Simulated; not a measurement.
**MnAu: strain energy, fitted**

MnAu, Pm-3m, a = 3.216 Å. The structure is a Materials Project entry; whether it is the stable form wasn't checked. The program: PBE, PAW, 420 eV, Γ-centred 14×14×14 mesh on 2 atoms, Gaussian smearing 0.10 eV; collinear spin, largest moment 3.9 μB. Series: biaxial strain in the a-b plane, c and atoms relaxed; x is the strain in per cent. y is the free energy over the unstrained cell, V0 = 16.631 Å³/atom.

```
x (%) y (meV/atom)
 -4.5          8.81
 -3.0          4.25
 -1.5          1.58
  0.0          0.00
  1.5          1.95
  3.0          6.83
  4.5             ?
```

Question: Fit y = c2 x² + c3 x³ to the other rows, turn c2 into a modulus, and predict the missing energy.

Answer: Least squares on the rows shown. y = 0.6321 x² + 0.04441 x³. In eV per unit strain² c2 is 6.321; M is the biaxial modulus (E = M V0 ε²): 6.321 × 160.2 / (16.631) = 61 GPa. At x = 4.5 the fit asked for gives 16.85 meV/atom. The run gave 13.43 meV/atom, so the fit is 3.42 meV/atom too high, 25 % of the span of the series, against an rms of 0.25 meV/atom on the fitted rows. The row lies outside the fitted range. With a term in x⁴ added, a fit to the same known rows predicts 16.97 meV/atom, no real gain.

Only parallel moments were tried here. The moments are parallel here; the real alloy orders antiferromagnetically, with another cell and stiffness. Spin–orbit coupling is left out, which can shift energies with elements as heavy as these.

Wall-clock times with 2 atoms in the input, where recorded: PBE single point, 18 s; PBE cell relaxation (6 runs), 48 to 79 s each. They ran on one thread (processor not recorded). Launch command: `dft run input.yaml --threads 1 --pin off --max-ram 1331MiB --backend cpu --events-out ev --progress --plain --runs-dir out`. The times give a sense of scale, and aren't a controlled comparison. The program was a development build.
